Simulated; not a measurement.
InP under changes of volume

One of the cells (25.728 Å³/atom); the others are scaled copies at fixed shape and fractional positions:

```
In P
1.0
     4.16811    0.00000    0.00000
    -2.08406    3.60969    0.00000
     0.00000    0.00000    6.83999
In P
2 2
Cartesian
  0.0000 2.4065 0.0013
  2.0841 1.2032 3.4213
  0.0000 2.4065 2.5637
  2.0841 1.2032 5.9837
```

Measurements of this composition are mostly on another form, of space group No. 216.

* Program: an electronic-structure code
* Functional: RPBE
* Potentials or basis: built-in PAW
* Cutoff: 420 eV (not typed: the program's choice for these potentials)
* k mesh: 7 × 7 × 4
* Occupations: fermi-dirac, width 0.05 eV
* Spin: no spin polarisation

```csv
volume (Å³/atom),energy over the lowest point (meV/atom),pressure (GPa),gap on the mesh (eV),largest force (eV/Å)
24.184,72.06,8.5,1.15,0.017
24.699,47.81,6.6,1.03,0.011
25.213,29.16,5.0,0.91,0.006
25.728,15.54,3.5,0.79,0.001
26.242,?,?,?,?
26.757,1.40,1.0,0.57,0.007
27.272,0.00,-0.1,0.46,0.011
```

Question: What does the run at 26.242 Å³/atom give?

Answer: Energy over the lowest point 6.44 meV/atom; pressure 2.2 GPa; gap on the mesh 0.68 eV; largest force 0.003 eV/Å.

Worked out: A Birch-Murnaghan fit of order 3 (a polynomial in V^(-2/3)) to the other rows has its minimum at 27.22 Å³/atom with B0 = V·E''(V) = 55 GPa and B' = 4.6 at fixed shape and positions, which overstates the stiffness. It gives 6.44 meV/atom at 26.242 Å³/atom, against the run's 6.44, and -dE/dV = 2.2 GPa, against 2.2. A straight line through the other rows of the gap, of slope -5.74 eV per unit of ln V (its deformation potential), gives 0.68 eV, against the run's 0.68.

Energies are extrapolated to zero smearing.

Caveats: odd divisions of the mesh miss points on the zone boundary, where band edges often lie, so the gap on the mesh can be too wide; spin-orbit coupling is left out, which moves the levels of the heavy elements; the PAW data sets come from PBE, with cores solved anew for the run's functional, which leaves a small shift of forces and pressure.

Cost: 7 timed runs behind this (RPBE single point; inputs of 4 atoms) took 2.5 to 3.9 s of wall time each (median 2.8 s), on 2 threads of Arm Neoverse V1. Launch command: `dft run input.yaml --threads 2 --pin off --max-ram 5120MiB --backend cpu --events-out ev --progress --plain --runs-dir out`. The hosts were shared with other jobs. The program was a development build.
